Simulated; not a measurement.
Runs of the program on Mg3Sb2. Symmetry: P-3m1, No. 164, trigonal system. Conventional cell: a = 4.582 Å, b = 4.582 Å, c = 7.244 Å, α = 90.00°, β = 90.00°, γ = 120.00°. Sb (site symmetry 3m) is surrounded by 7 Mg at 2.82 to 3.15 Å. Mg (site symmetry -3m) has 6 Sb at 3.15 Å as nearest neighbours. Mg (site symmetry 3m) is surrounded by 4 Sb at 2.82 to 2.86 Å.

| task | level | cell | k mesh | cutoff (eV) | smearing | points for each segment of the path | level | run kind | gap on the mesh (eV) | pressure (GPa) | largest force (eV/Å) |
| --- | --- | --- | --- | --- | --- | --- | --- | --- | --- | --- | --- |
| band structure | PBEsol | as given | 7 × 7 × 4 | 420 | fermi-dirac 0.05 eV | 14 | - | - | 0.36 | -0.5 | 0.45 |
| relaxation of cell and atoms | LDA | relaxed | 7 × 7 × 4 | 420 | fermi-dirac 0.05 eV | - | - | - | (a) | 0.0 | - |
| band structure | r2SCAN | as given | 6 × 6 × 4 | 500 | fixed | - | r2scan | scf | 0.63 | 0.0 | 0.34 |
| band structure | LDA | as given | 6 × 6 × 4 | 420 | fixed | - | lda | scf | 0.26 | -2.0 | 0.34 |
| band structure | LDA | as given | 7 × 7 × 4 | 420 | fermi-dirac 0.05 eV | 14 | - | - | 0.30 | -2.0 | 0.35 |
| band structure | PBEsol | as given | 6 × 6 × 4 | 420 | fixed | - | pbesol | scf | 0.27 | -0.5 | 0.45 |
| band structure | r2SCAN | as given | 7 × 7 × 4 | 500 | fermi-dirac 0.05 eV | 14 | - | - | (c) | 0.0 | 0.34 |
| band structure | HSE06 | as given | 6 × 6 × 4 | 420 | fixed | - | hse06 | scf | 0.71 | - | (b) |

Alike in all rows: potentials or basis built-in PAW; no spin polarisation.

Fill in the values left out.

(a) 0.20; (b) 0.39; (c) 0.79.

Caveats: spin-orbit coupling is left out, which moves the levels of the heavy elements; the PAW data sets come from PBE, with cores solved anew for the run's functional, which leaves a small shift of forces and pressure; the k mesh misses the band edges, so the gap on the mesh is wider than the one along the path (some runs); odd divisions of the mesh miss points on the zone boundary, where band edges often lie, so the gap on the mesh can be too wide (some runs); the plane-wave basis is chosen anew once the cell has moved, so the energies of steps on either side of that aren't comparable (some runs).

A k mesh can miss the band edges, and the runs leave out spin-orbit coupling on Sb.

Not every run made on this cell is shown here.

Wall time of the runs with 5 atoms in the input: PBEsol band structure (2 runs), 2.4 to 15 s each on 2 threads; LDA band structure (2 runs), 2.3 to 20 s each on 2 threads; LDA cell relaxation, 22 s on 2 threads; r2SCAN band structure (2 runs), 5.1 to 40 s each on 2 threads; HSE06 band structure, 44 s on one NVIDIA H100 GPU, with 2 threads. They ran on 2 threads of AMD EPYC 7R13 (Zen 3) or Arm Neoverse V1, plus one NVIDIA H100 GPU for one of the runs. Each time covers all that its run computed. The hosts were shared, so the times are rough. The program was a development build.
